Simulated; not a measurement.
# SrFe2As2 (Fmmm): band structure with revPBE

Aim: the band structure of SrFe2As2 with revPBE.

Everything below comes from runs of the program. Logs are shortened: lines on timing, memory, paths and dates and some standing lists are left out, and cuts for length are marked.

## 1. The crystal as given

The structure is orthorhombic, space group Fmmm (No. 69). Conventional cell: a = 5.518 Å, b = 5.578 Å, c = 12.296 Å, α = 90.00°, β = 90.00°, γ = 90.00°. Sr (site symmetry mmm) is surrounded by 8 As at 3.24 to 3.27 Å and 8 Fe at 3.65 Å. As (site symmetry mm2) has 4 Fe at 2.39 Å as nearest neighbours. Fe (site symmetry 222) has 4 As at 2.39 Å as nearest neighbours.

## 2. Band structure, revPBE, collinear spin, ferromagnetic start

File input.yaml:

```yaml
crystal:
  lattice:
    - [0.0, 2.78915, 6.14825]
    - [2.75875, 0.0, 6.14825]
    - [2.75875, 2.78915, 0.0]
  atoms:
    - { symbol: Sr, position: [0.0, 0.0, 0.0] }
    - { symbol: As, position: [0.6388, 0.6388, 0.3612] }
    - { symbol: As, position: [0.3612, 0.3612, 0.6388] }
    - { symbol: Fe, position: [0.25, 0.25, 0.25], spin: 3.0 }
    - { symbol: Fe, position: [0.75, 0.75, 0.75], spin: 3.0 }
hamiltonian:
  xc: revpbe
  pseudopotentials: { kind: paw }
magnetization:
  spin_polarized: true
kpoints:
  mp_grid: { grid: [7, 7, 7] }
  band_path:
    path:
      - [[0.0, 0.0, 0.0], [0.5, 0.0, 0.5], [0.5, 0.0557540153, 0.5557540153], [0.0459093484, 0.5, 0.5459093484], [0.0, 0.5, 0.5], [0.0, 0.0, 0.0], [0.5, 0.5, 0.0], [0.9540906516, 0.5, 0.4540906516], [0.7769201093, 0.2769201093, 0.5], [0.5, 0.0557540153, 0.5557540153]]
      - [[0.5, 0.9442459847, 0.4442459847], [0.5, 0.5, 0.0]]
      - [[0.0, 0.5, 0.5], [0.2230798907, 0.7230798907, 0.5]]
      - [[0.7769201093, 0.2769201093, 0.5], [0.5, 0.0, 0.5]]
      - [[0.5, 0.5, 0.5], [0.0, 0.0, 0.0]]
    npoints: 14
scf:
  occupations: { method: fermi_dirac, width: 0.05 }
  n_extra_bands: 12
output:
  forces: true
  stress: true
  eigenvalues: true
  fatbands: true
  write_density: true
  write_potential: true
  elf: true
  volumetric_format: npy
```

Potentials or basis: built-in PAW.

Launch:

```console
$ dft run input.yaml --threads 2 --pin off --max-ram 5632MiB --backend cpu --events-out ev --progress --plain --runs-dir out
```

What it wrote:

```text
Warning: RAYON_NUM_THREADS=2 ignored (pool sized by the plan → 2); use --threads N
scf.n_extra_bands = 12 over 36 filled bands (N_el = 72.0): the run solves 48 bands
Engine: dft, x86_64-unknown-linux-gnu
Pseudopotentials: kind: paw
Pseudopotential: Sr, paw, valence charge 10, recommended cutoff 420 eV (normal), Sr.paw
Pseudopotential: As, paw, valence charge 15, recommended cutoff 420 eV (normal), As.paw
Pseudopotential: Fe, paw, valence charge 16, recommended cutoff 420 eV (normal), Fe.paw
Functional definition: revPBE
  parameter kappa = 1.245
  parameter beta = 0.06672455060314922
  exchange = pbe_x(kappa = kappa, mu = beta*pi^2/3)
  correlation = pbe_c(beta = beta)
Crystal: 5 atoms, lattice volume = 94.616 Å³
Basis set: ecut = 420 eV, 1889 PW (Γ), exchange–correlation on 96×96×54 points (8 copies of the dense FFT grid, shifted against one another)
Bands: 48, of which v1, the nominal top of the filled ones, is band 36 counted from 1 (35 counted from 0)
Symmetry: 8 space group operations
Space group: Fmmm (ITA 69), of the structure as read, at distance tolerance 4.6e-5 Å
Magnetic group: BNS 69.521 (UNI 619), of the structure as read, at distance tolerance 4.6e-5 Å
k-points: 64 of 343
Non-local potential: Sr, projectors of the file, l = 0: 3, l = 1: 2, l = 2: 2
Non-local potential: As, projectors of the file, l = 0: 2, l = 1: 2, l = 2: 3, l = 3: 1
Non-local potential: Fe, projectors of the file, l = 0: 3, l = 1: 2, l = 2: 3, l = 3: 1
PAW form: soft (Blöchl's): semilocal exchange-correlation on the pseudo side does not see the compensation charge
PAW frozen core: Sr, regenerated for the run's functional, and the local potential with it (the file was generated under x = pbe(κ = 0.804, μ = 0.2195149727645171), c = pbe(β = 0.06672455060314922))
PAW frozen core: As, regenerated for the run's functional, and the local potential with it (the file was generated under x = pbe(κ = 0.804, μ = 0.2195149727645171), c = pbe(β = 0.06672455060314922))
PAW frozen core: Fe, regenerated for the run's functional, and the local potential with it (the file was generated under x = pbe(κ = 0.804, μ = 0.2195149727645171), c = pbe(β = 0.06672455060314922))
PAW one-centre angular grid: Sr, 110 points (default); XC on 64 Gauss nodes
PAW one-centre angular grid: As, 590 points (default); XC on 64 Gauss nodes
PAW one-centre angular grid: Fe, 590 points (default); XC on 64 Gauss nodes
Initial density: superposition of atomic densities (chi_scale 0.1, normalization cell, long waves kept (reshape's long-wave potential 0.03 eV rms))
Starting moments: Σ|m| = 6 μB on 2 of 5 sites
Initial wavefunctions: pseudopotential atomic-orbital guess
Functional: x = revpbe(κ = 1.245, μ = 0.2195149727645171), c = pbe(β = 0.06672455060314922)
SCF iter   1: F=—  HF=-22238.793319 eV  |F-HF|=—  |Δ(HF+E_count)|=         —  Δρ=2.40e-2 (↑2.40e-2 ↓2.31e-2)  dr2=2.49e0  dr2_m=9.08e-2  M=5.167 μB ∫|m|=5.507 μB  β_m=0.30  ethr=3.10e-3  ⟨swp⟩=7.2  Hψ=26498  notcnv=0  defer=29
Mixer restart at iter 1: flushing history
preconditioner: auto → Kerker (q_TF=auto, 2.607 Å⁻¹)  [metal: Δε(μ)=0.004 eV  Ē_g=9.919 eV  σ=0.050 eV  W_gap=0.02  n_scr=32 (ndim 8)  ℏωp=22.3 eV  f_vac=0.000  D(μ)=4.61/eV (n_scr^D=32)]
spin=Collinear: Kerker preconditioning applied to the charge; magnetization (m = ρ↑ − ρ↓) channel mixes plain (no charge-response kernel on spin).
SCF iter   2: F=—  HF=-22238.819378 eV  |F-HF|=—  |Δ(HF+E_count)|=   2.61e-2  Δρ=2.12e-2 (↑1.76e-2 ↓2.12e-2)  dr2=1.33e0  dr2_m=1.21e-1  M=4.942 μB ∫|m|=5.306 μB  β_m=0.65  ethr=3.10e-3  ⟨swp⟩=2.0  Hψ=8002  notcnv=0  defer=370
SCF iter   3: F=—  HF=-22239.802960 eV  |F-HF|=—  |Δ(HF+E_count)|=   9.84e-1  Δρ=2.39e-2 (↑2.39e-2 ↓1.79e-2)  dr2=2.50e-1  dr2_m=3.30e-1  M=4.177 μB ∫|m|=4.635 μB  β_m=0.82  ethr=1.84e-3  ⟨swp⟩=3.1  Hψ=10548  notcnv=0  defer=378
[... 36 lines left out ...]
SCF iter   8: F=-22239.952778 eV  HF=-22239.952778 eV  |F-HF|=5.68e-10  |Δ(HF+E_count)|=   6.66e-9  Δρ=6.00e-7 (↑3.03e-7 ↓6.00e-7)  dr2=5.10e-10  dr2_m=5.42e-11  M=0.000 μB ∫|m|=4.135 μB  ethr=1.39e-10  ⟨swp⟩=1.0  Hψ=12800  notcnv=0
SCF iter   9: F=-22239.952778 eV  HF=-22239.952778 eV  |F-HF|=5.42e-10  |Δ(HF+E_count)|=  1.46e-11  Δρ=5.96e-7 (↑2.94e-7 ↓5.96e-7)  dr2=4.91e-10  dr2_m=5.53e-11  M=0.000 μB ∫|m|=4.135 μB  ethr=1.00e-12  ⟨swp⟩=1.4  Hψ=17704  notcnv=0
SCF 2 converged in 9 iterations: F = -22239.952778 eV  dr2 = 4.91e-10
iter 1 solved again at ethr=1.00e-12 eV; its pass at ethr=3.10e-3 eV (dr2=5.16e-10 eV) is discarded
SCF iter   1: F=—  HF=-22239.952778 eV  |F-HF|=—  |Δ(HF+E_count)|=         —  Δρ=5.94e-7 (↑2.91e-7 ↓5.94e-7)  dr2=4.87e-10  dr2_m=5.53e-11  M=0.000 μB ∫|m|=4.135 μB  β_m=0.30  ethr=1.00e-12  ⟨swp⟩=2.0  Hψ=24982  notcnv=0
preconditioner: auto → Kerker (q_TF=auto, 2.607 Å⁻¹)  [metal: Δε(μ)=0.009 eV  Ē_g=9.909 eV  σ=0.050 eV  W_gap=0.04  n_scr=32 (ndim 8)  ℏωp=22.3 eV  f_vac=0.002  D(μ)=4.72/eV (n_scr^D=32)]
spin=Collinear: Kerker preconditioning applied to the charge; magnetization (m = ρ↑ − ρ↓) channel mixes plain (no charge-response kernel on spin).
SCF iter   2: F=-22239.952778 eV  HF=-22239.952778 eV  |F-HF|=6.16e-9  |Δ(HF+E_count)|=  1.09e-10  Δρ=1.45e-6 (↑1.45e-6 ↓1.33e-6)  dr2=6.57e-9  dr2_m=5.45e-10  M=-0.000 μB ∫|m|=4.135 μB  ethr=1.00e-12  ⟨swp⟩=9.6  Hψ=30569  notcnv=0
SCF 3 converged in 2 iterations: F = -22239.952778 eV  dr2 = 6.57e-9
WARN: the starting moments were not kept: 1 of 2 ended reversed and 1 kept their direction, counting a site from 0.1 of the cell's largest site moment. The largest reversed, site 4 (counted from 0, in the order of the report's site_moments_mub), started with +3.0 μB and closes at -1.8e0 μB in its sphere. The net magnetisation is 1.6e-5 μB in size, at most 0.1 of the 6 μB that the starting moments add up to as vectors. The SCF closed on another magnetic arrangement than the starting moments describe; that does not show which of the two is lower. This SCF took its magnetisation from a saved state (the deck's checkpoint.read, a session's seed or a resume), or from the single point or search that the run made first, and not from the starting moments. Where the run's atoms have moved since that state, how it is taken is a key of its own (checkpoint.density_extrapolation: follow_atoms, where typed, takes the whole of its magnetisation to them with its atoms, but for some exceptions; the density_extrapolation keyword of a session's seed is the same key). To be rid of a resumed run's state, run its deck in a fresh run directory. To be rid of the state of a single point that the run made first, give starting moments in the input or, where a deck that gives them still makes one, type scf.lower_state_search: off. To try another start, run it without that state.
at 5 of the mixer's solves, all of them in the SCFs whose states led to this one, it left a direction of its history that read negative out of its fit and stepped the other way along it
NSCF: frozen V_eff on 187 k-points
SCF converged after 2 iterations
Magnetization: -0.0000 μB (36.0000 up, 36.0000 down)
Absolute magnetization: 4.1379 μB (∫|ρ↑−ρ↓|, with the PAW one-centre terms)
Spin contamination: 1.4653 ħ² per cell (⟨S²⟩ above its minimum at these occupations)
Per-site moments (μB) at R_I (Å): [(1.5501494270673583e-7, 1.3381611556191175), (2.1654734124463024e-7, 0.9863165458816588), (2.1654734120841286e-7, 0.9863165458816594), (1.828861528249548, 0.9863165458816591), (-1.828876293479507, 0.9863165458816588)]
Free energy (F): -22239.952778 eV
Harris-Foulkes:  -22239.952778 eV  (|F-HF|=6.16e-9)
Internal energy: -22239.913242 eV  (E = F + TS)
E sigma→0 (E₀):  -22239.933010 eV
Entropy (-TS):   -0.039536 eV (-7.907 meV/atom)
Fermi energy:    12.738945 eV
--- Per-component energies (eV) ---
  E_band       = -1059.358158
  E_kinetic    = 1157.100569
  E_local      = -10928.426946  (includes V_loc(G=0)·N_el)
  E_nonlocal   = -701.501340
  E_hartree    = 5107.867375
  E_xc         = -569.214516
  E_vxc        = -625.599536  (∫ρ·V_xc dr)
  E_paw        = -9120.326859  (= ΣΔE_a)
  E_vpaw       = -176.667294  (= ΣTr[D̂ρ^β])
  E_aug_tail   = 0.001685  (compensation charges beyond the density's cutoff)
  E_ewald      = -7184.959961
  E_core_change = -0.453247  (= ΣΔE_core)
  E_smearing   = -0.039536  (= −TS)
  E_closure    = 0.000000  (closes the sum)
  Σ components = -22239.952778   (vs F -22239.952778, Δ=0.00e0)
--- Forces (eV/Å), atoms counted from 1 ---
  atom   1  Sr     0.00000000     0.00000000     0.00000000
  atom   2  As     0.00000000     0.00000000     0.55381498
  atom   3  As     0.00000000     0.00000000    -0.55381498
  atom   4  Fe     0.00000000     0.00000000     0.00000000
  atom   5  Fe     0.00000000     0.00000000     0.00000000
  max |Σ_I F_I| component: 0.00e0 eV/Å
--- Stress (GPa, compression-positive) ---
        2.539941       0.000000       0.000000
        0.000000       1.440197       0.000000
        0.000000       0.000000       0.099707
  P = ⅓ Tr σ = 1.3599 GPa (13.599 kbar)
--- Band table (eV; the first three rows and the last of 128) ---
  k-point 0 ↑: bands = ["-75.2081", "-73.1310", "-41.2931", "-41.2902", "-41.1246", "-39.2211", "-39.2211", "-39.1449", "-23.0163", "-22.7261", "-22.7261", "-22.7199", "-22.7178", "-22.7178", "-22.7175", "-22.7089", "-22.7061", "-22.7054", "-22.7050", "-5.0581", "-5.0008", "-4.9977", "0.2364", "1.9609", "7.0415", "8.9934", "9.1766", "9.2014", "10.0320", "10.2160", "10.2205", "10.9803", "12.3722", "12.4868", "12.4902", "12.4906", "13.4112", "13.4804", "14.9504", "14.9688", "15.1473", "15.3233", "17.2313", "17.3431", "17.6595", "17.7015", "18.1221", "18.1443"]
  k-point 1 ↑: bands = ["-75.2080", "-73.1309", "-41.2931", "-41.2902", "-41.1246", "-39.2215", "-39.2212", "-39.1448", "-23.0138", "-22.7261", "-22.7260", "-22.7197", "-22.7178", "-22.7177", "-22.7174", "-22.7087", "-22.7061", "-22.7054", "-22.7051", "-5.0635", "-5.0467", "-4.9933", "0.4038", "1.9302", "7.2632", "8.8863", "9.0650", "9.2002", "9.8060", "9.9412", "10.3865", "11.0149", "12.0081", "12.3368", "12.3703", "12.5673", "13.3499", "13.4943", "14.6912", "14.7027", "15.1994", "16.2399", "16.8688", "17.4839", "17.8667", "18.2188", "18.2772", "18.9810"]
  k-point 2 ↑: bands = ["-75.2080", "-73.1309", "-41.2931", "-41.2900", "-41.1245", "-39.2225", "-39.2215", "-39.1447", "-23.0083", "-22.7261", "-22.7258", "-22.7191", "-22.7178", "-22.7176", "-22.7170", "-22.7083", "-22.7061", "-22.7056", "-22.7049", "-5.2016", "-5.0204", "-4.9799", "0.8296", "1.8431", "7.7216", "8.2171", "8.9066", "9.2534", "9.5008", "9.8036", "10.6979", "10.9794", "11.5385", "12.0518", "12.0989", "12.5836", "13.0899", "13.7099", "14.3509", "14.6306", "15.5108", "16.4488", "16.8484", "17.4801", "17.7260", "18.0122", "19.4752", "19.7069"]
  k-point 63 ↓: bands = ["-75.2080", "-73.1310", "-41.2930", "-41.2901", "-41.1245", "-39.2215", "-39.2212", "-39.1448", "-23.0138", "-22.7261", "-22.7260", "-22.7190", "-22.7185", "-22.7178", "-22.7176", "-22.7082", "-22.7061", "-22.7054", "-22.7053", "-5.0628", "-5.0609", "-4.9932", "0.8335", "1.3538", "7.9151", "8.6406", "9.1763", "9.1907", "9.7269", "9.9323", "10.3539", "11.2918", "11.6462", "12.1401", "12.4675", "12.8946", "13.0233", "13.5020", "14.4743", "14.6379", "15.0664", "16.4313", "16.7482", "17.0102", "17.0582", "18.1498", "18.7685", "19.3692"]
```

Wall time 3.6 min (2 threads of Intel Xeon Platinum 8488C (Sapphire Rapids), shared host); peak memory 2 GiB.

Results:

| Item | Value |
| --- | --- |
| Free energy | -22239.9528 eV |
| Pressure | 1.4 GPa |
| Largest force | 0.554 eV/Å |
| Band gap on the k mesh | none (metal or under the smearing width) |
| Net moment | 0.00 μB per cell |
| Absolute moment | 4.14 μB per cell |
| Site moments | Sr +0.00; As +0.00; Fe +1.83, -1.83 μB |

Forces in eV/Å, atoms in the order of the input:
```
Sr   0.000  0.000  0.000
As   0.000  0.000  0.554
As   0.000  0.000 -0.554
Fe   0.000  0.000  0.000
Fe   0.000  0.000  0.000
```

Levels at the corners of the path, in eV from the Fermi level:
Spin up:
```tsv
point	band 33	band 34	band 35	band 36	band 37	band 38	band 39	band 40	band 41	band 42
Γ	-0.37	-0.25	-0.25	-0.25	0.67	0.74	2.21	2.23	2.41	2.58
Y	-1.90	-1.55	-1.42	-0.29	-0.14	-0.04	0.73	0.97	3.37	4.28
C	-1.87	-1.52	-1.40	-0.24	-0.13	0.00	0.77	0.98	3.45	4.18
D	-1.87	-1.53	-1.43	-0.30	-0.10	-0.02	0.77	0.98	3.37	4.33
X	-1.90	-1.55	-1.44	-0.33	-0.10	-0.04	0.73	0.97	3.31	4.40
Γ	-0.37	-0.25	-0.25	-0.25	0.67	0.74	2.21	2.23	2.41	2.58
Z	-1.13	-0.14	-0.13	-0.07	0.12	0.67	1.50	2.25	2.31	3.21
D1	-1.87	-1.53	-1.43	-0.30	-0.10	-0.02	0.77	0.98	3.37	4.33
H	-1.91	-1.55	-1.47	-0.23	-0.16	-0.05	0.73	0.97	3.78	4.38
C	-1.87	-1.52	-1.40	-0.24	-0.13	0.00	0.77	0.98	3.45	4.18
C1	-1.87	-1.52	-1.40	-0.24	-0.13	0.00	0.77	0.98	3.45	4.18
Z	-1.13	-0.14	-0.13	-0.07	0.12	0.67	1.50	2.25	2.31	3.21
X	-1.90	-1.55	-1.44	-0.33	-0.10	-0.04	0.73	0.97	3.31	4.40
H1	-1.91	-1.55	-1.47	-0.23	-0.16	-0.05	0.73	0.97	3.78	4.38
H	-1.91	-1.55	-1.47	-0.23	-0.16	-0.05	0.73	0.97	3.78	4.38
Y	-1.90	-1.55	-1.42	-0.29	-0.14	-0.04	0.73	0.97	3.37	4.28
L	-1.58	-1.18	-0.80	-0.27	0.53	0.92	1.11	1.96	2.81	3.44
Γ	-0.37	-0.25	-0.25	-0.25	0.67	0.74	2.21	2.23	2.41	2.58
```
Spin down:
| point | band 35 | band 36 | band 37 | band 38 | band 39 | band 40 |
| --- | --- | --- | --- | --- | --- | --- |
| Γ | -0.25 | -0.25 | 0.67 | 0.74 | 2.21 | 2.23 |
| Y | -1.42 | -0.29 | -0.14 | -0.04 | 0.73 | 0.97 |
| C | -1.40 | -0.24 | -0.13 | 0.00 | 0.77 | 0.98 |
| D | -1.43 | -0.30 | -0.10 | -0.02 | 0.77 | 0.98 |
| X | -1.44 | -0.33 | -0.10 | -0.04 | 0.73 | 0.97 |
| Γ | -0.25 | -0.25 | 0.67 | 0.74 | 2.21 | 2.23 |
| Z | -0.13 | -0.07 | 0.12 | 0.67 | 1.50 | 2.25 |
| D1 | -1.43 | -0.30 | -0.10 | -0.02 | 0.77 | 0.98 |
| H | -1.47 | -0.23 | -0.16 | -0.05 | 0.73 | 0.97 |
| C | -1.40 | -0.24 | -0.13 | 0.00 | 0.77 | 0.98 |
| C1 | -1.40 | -0.24 | -0.13 | 0.00 | 0.77 | 0.98 |
| Z | -0.13 | -0.07 | 0.12 | 0.67 | 1.50 | 2.25 |
| X | -1.44 | -0.33 | -0.10 | -0.04 | 0.73 | 0.97 |
| H1 | -1.47 | -0.23 | -0.16 | -0.05 | 0.73 | 0.97 |
| H | -1.47 | -0.23 | -0.16 | -0.05 | 0.73 | 0.97 |
| Y | -1.42 | -0.29 | -0.14 | -0.04 | 0.73 | 0.97 |
| L | -0.80 | -0.27 | 0.53 | 0.92 | 1.11 | 1.96 |
| Γ | -0.25 | -0.25 | 0.67 | 0.74 | 2.21 | 2.23 |

Caveat: the PAW data sets come from PBE, with cores solved anew for the run's functional, which leaves a small shift of forces and pressure; the starting moments weren't kept.
